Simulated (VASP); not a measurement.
Wanted: the native input for a VASP 6.6.1 run.

* Task: single point
* Functional: PBE
* Potentials or basis: VASP PAW PBE potentials, release 64 (Sc_sv, P, As)
* Cutoff: 520 eV
* k mesh: 8 × 8 × 6
* Occupations: gaussian, width 0.02 eV
* Spin: no spin polarisation
* Dipole correction: no
* Further INCAR settings: ALGO = Fast; EDIFF = 1e-07; NBANDS = 24

The structure of Sc2AsP lies in POSCAR:

```
Sc2AsP
1.0
    4.1270535848      0.0000000000      0.0000000000
    0.0000000000      4.1270535848      0.0000000000
    0.0000000000      0.0000000000      5.9319708319
Sc P As
2 1 1
Direct
    0.5000000000      0.0000000000      0.7456888681
    0.0000000000      0.5000000000      0.2543111319
    0.0000000000      0.0000000000      0.0000000000
    0.5000000000      0.5000000000      0.5000000000
```

The cell comes from a database or a generator and needn't be the stable form of this composition.

The cell isn't the ideal one: B replaced by Sc, lengths x 1.262, strained and moved within the space group.

The input as run:

INCAR

```
SYSTEM = Sc2AsP
PREC     = Accurate       ! precision mode
ENCUT    = 520            ! plane-wave cutoff, eV
EDIFF    = 1E-7           ! SCF threshold, eV
ISMEAR   = 0              ! smearing method
SIGMA    = 0.02           ! smearing width, eV
LREAL    = .False.        ! projectors in reciprocal space
LASPH    = .True.         ! aspherical terms in the spheres
NELM     = 100            ! most SCF steps
ALGO     = Fast           ! electronic algorithm
ISIF     = 2              ! what is computed and relaxed
LWAVE    = .False.        ! write WAVECAR
LCHARG   = .False.        ! write CHGCAR
GGA      = PE             ! functional
NBANDS   = 24             ! bands
```

KPOINTS

```
Automatic mesh
0
Gamma
  8 8 6
  0 0 0
```

Potentials or basis: VASP PAW PBE potentials, release 64 (Sc_sv, P, As).

The run is started by

```sh
$ cat potpaw_PBE.64/Sc_sv/POTCAR potpaw_PBE.64/P/POTCAR potpaw_PBE.64/As/POTCAR > POTCAR
$ mpirun -np 1 vasp_std > vasp.out
```

It gave:

```
Pressure               : 5.7 GPa
Largest force          : 1.084 eV/Å
Band gap on the k mesh : 1.42 eV, indirect (least direct gap 1.43 eV)
```

Caveat: forces of over 1 eV/Å show positions far from the minimum, so gaps and moduli don't describe the material at rest.

Run time: 3.7 min on 1 thread of Intel(R) Xeon(R) Platinum 8488C (Sapphire Rapids), on a shared host, peak memory 0.31 GiB.
